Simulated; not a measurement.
Free-standing chains of the atoms of SiC, named by their start (strip: triangular double chain, ladder: square double chain); atoms and period are relaxed, and energies count from relaxed bulk SiC (F-43m, 10.50 Å³/atom, gap on the mesh 1.37 eV).

These are results of an electronic-structure code, DFT PBE, scalar-relativistic, plane waves, PAW, not measurements.

Settings: cutoff 420 eV, Γ-centred mesh 1×1×35 on the computed 2-atom cell, Gaussian smearing of 0.05 eV; collinear spin from starting moments 0.5 0.5 μB.

Start (strip chain):

```xyz
2
Lattice="10.5000 0.0000 0.0000 0.0000 9.3000 0.0000 0.0000 0.0000 1.8092" Properties=species:S:1:pos:R:3 pbc="T T T"
Si    4.4819    4.6500    0.0000
C     6.0181    4.6500    0.9046
```

Q: Give the relaxed structure and its energy.

A: The free energy falls by 966 meV/atom.

| Item | Value |
| --- | --- |
| excess energy (eV per host atom) | 2.799 |
| period (Å) | 2.242 |
| gap on the mesh (eV) | 0 |
| size of the moment (μB per cell) | 0.00 |

Relaxed structure:
```yaml
crystal:
  lattice:
    - [10.50000, 0.00000, 0.00000]
    - [0.00000, 9.30000, 0.00000]
    - [0.00000, 0.00000, 2.24194]
  atoms:
    - { symbol: Si, position: [0.42810, 0.50000, 0.00000] }
    - { symbol: C, position: [0.57190, 0.50000, 0.50000] }
```

Each run keeps its start's symmetry and one magnetic start, so lower states can exist.

It took 2.2 min on 2 threads of AMD EPYC (Zen 3), on a shared host, peak memory 0.49 GiB.